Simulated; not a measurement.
LaS2:

```
La S
1.0
     4.04634    0.00000    0.00000
     0.00000    4.04634    0.00000
     0.00000    0.00000    8.31768
La S
2 4
Direct
  0.50000 0.00000 0.27577
  0.00000 0.50000 0.72423
  0.50000 0.50000 0.00000
  0.00000 0.00000 0.00000
  0.50000 0.00000 0.63603
  0.00000 0.50000 0.36397
```

The cell comes from a database or a generator and needn't be the stable form of this composition.

- Program: an electronic-structure code
- Task: relaxation of cell and atoms
- Functional: PBEsol
- Potentials or basis: built-in PAW
- Cutoff: 420 eV (not typed: the program's choice for these potentials)
- k mesh: 7 × 7 × 4
- Occupations: fermi-dirac, width 0.05 eV
- Spin: no spin polarisation

At the start: volume 22.70 Å³/atom.

Q: How do energy, volume and symmetry change on relaxing?

A: It ends after 4 steps and the volume is 21.71 Å³/atom (-4.3 %); space group P4/nmm (No. 129, to 0.05 Å).

The path:
```
step  energy change (eV)  largest force (eV/Å)  volume (Å³)
   1              0.0000                0.0474       136.18
   2             -0.0672                0.0340       130.70
   3             -0.0676                0.0095       130.28
   4             -0.0675                0.0095       130.28
```

Final structure:
```
CELL_PARAMETERS angstrom
3.98545 0.00000 0.00000
0.00000 3.98545 0.00000
0.00000 0.00000 8.20229
ATOMIC_POSITIONS crystal
La 0.50000 0.00000 0.27530
La 0.00000 0.50000 0.72470
S 0.50000 0.50000 0.00000
S 0.00000 0.00000 0.00000
S 0.50000 0.00000 0.63557
S 0.00000 0.50000 0.36443
```

Caveat: the plane-wave basis is chosen anew once the cell has moved, so the energies of steps on either side of that aren't comparable; the PAW data sets come from PBE, with cores solved anew for the run's functional, which leaves a small shift of forces and pressure.

Timing: the PBEsol cell relaxation behind this (6 atoms in its input) took 20 s on 2 threads of Intel Xeon Platinum 8375C (Ice Lake), with a peak memory of 0.54 GiB. Launch command: `dft run input.yaml --threads 2 --pin off --max-ram 5632MiB --backend cpu --events-out ev --progress --plain --runs-dir out`. The host was shared, and the program was a development build.
